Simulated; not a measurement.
EuGa4:

```
Eu Ga
1.0
    -2.21000    2.21000    5.36000
     2.21000   -2.21000    5.36000
     2.21000    2.21000   -5.36000
Eu Ga
1 4
Direct
  0.00000 0.00000 0.00000
  0.62000 0.62000 0.00000
  0.38000 0.38000 0.00000
  0.25000 0.75000 0.50000
  0.75000 0.25000 0.50000
```

* Program: an electronic-structure code
* Task: relaxation of cell and atoms
* Functional: r2SCAN
* Potentials or basis: built-in PAW
* Cutoff: 500 eV (not typed: the program's choice for these potentials)
* k mesh: 9 × 9 × 9
* Occupations: fermi-dirac, width 0.05 eV
* Spin: collinear spin, ferromagnetic start
* Starting moments: [7.0, 0.0, 0.0, 0.0, 0.0] μB

At the start: volume 20.94 Å³/atom.

Problem. How do energy, volume and symmetry change on relaxing?

Solution. It ends after 5 steps and the volume is 20.16 Å³/atom (-3.7 %); space group I4/mmm (No. 139, to 0.05 Å); moment 6.91 μB per cell.

Step by step:
```
step  energy change (eV)  largest force (eV/Å)  volume (Å³)
   1              0.0000                0.3679       104.72
   2             -0.0422                0.0380       101.12
   3             -0.0430                0.0148       100.79
   4             -0.0430                0.0022       100.81
   5             -0.0413                0.0022       100.81
```

Final structure:
```xyz
5
Lattice="-2.1878 2.1878 5.2657 2.1878 -2.1878 5.2657 2.1878 2.1878 -5.2657" Properties=species:S:1:pos:R:3 pbc="T T T"
Eu    0.0000    0.0000    0.0000
Ga    0.0000    0.0000    6.4987
Ga    0.0000    0.0000    4.0328
Ga    2.1878    0.0000    2.6329
Ga    0.0000    2.1878    2.6329
```

Caveat: the magnetic or orbital state may not be the lowest; the plane-wave basis is chosen anew once the cell has moved, so the energies of steps on either side of that aren't comparable; without U or exact exchange the f levels are misplaced, which can shift volumes; the PAW data sets come from PBE, with cores solved anew for the run's functional, which leaves a small shift of forces and pressure.

The r2SCAN cell relaxation behind this (5 atoms in its input) took 6.5 min (wall time) on 2 threads of Arm Neoverse V1, with a peak memory of 1.4 GiB. The command was `dft run input.yaml --threads 2 --pin off --max-ram 5632MiB --backend cpu --events-out ev --progress --plain --runs-dir out`. The host was shared, so the time is rough. The program was a development build.
